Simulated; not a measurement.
Ta: stiffness from a series of strains

```
CELL_PARAMETERS angstrom
-1.65128 1.65128 1.65128
1.65128 -1.65128 1.65128
1.65128 1.65128 -1.65128
ATOMIC_POSITIONS crystal
Ta 0.00000 0.00000 0.00000
```

The conventional cell has a = 3.303 Å, b = 3.303 Å, c = 3.303 Å, α = 90.00°, β = 90.00°, γ = 90.00°. Ta (atom 1) is surrounded by 8 Ta at 2.86 Å.

The cell is COD entry 1541266, as deposited and not checked against the literature; nothing was relaxed.

No spin–orbit coupling, which matters for the heavy atoms here.

Computed with an electronic-structure code, DFT, PBE, all-electron LAPW, scalar-relativistic.

Numerical set-up: a Γ-centred 17×17×17 k mesh, Fermi–Dirac smearing of 0.08 eV, basis error target 0.5 meV/atom, no spin polarisation.

The strain is applied along the Cartesian axes of the cell as listed (γ is the engineering shear, twice εxy = εyz = εzx). Fractional coordinates are held (clamped ions).

σ is the change of stress from the unstrained cell, whose pressure is 3.06 GPa (positive in compression); in σ tension is positive, so slopes are stress–strain coefficients at that pressure. In a metal the k mesh adds noise.

Only quantities that a quadratic follows smoothly over the whole series are listed; rougher ones are left out.

| γ | σxy (GPa) |
| --- | --- |
| -0.0300 | -2.17 |
| -0.0200 | -1.51 |
| 0.0000 | 0.00 |
| 0.0100 | 0.80 |
| 0.0200 | 1.60 |
| 0.0300 | 2.37 |

Fit the series and read off the stiffness at zero strain.

Least-squares fits y = p0 + p1 x + p2 x² to the rows give σxy (GPa): p1 = 76.4, p2 = 99. So C44 (clamped ions) = 76 GPa.

One run, at γ = -0.0100, is withheld. Predict its row.

The fits give -0.74; the run gave -0.78.

Cost: 7 timed runs behind this needed 27 to 52 s of wall time each (median 46 s), on one thread of Intel Xeon Platinum 8488C (Sapphire Rapids), where recorded. Launch command of the longest: `dft run input.yaml --threads 1 --pin off --max-ram 3072MiB --backend cpu --events-out ev --progress --plain --runs-dir out`. Some hosts were shared, and the program was a development build.
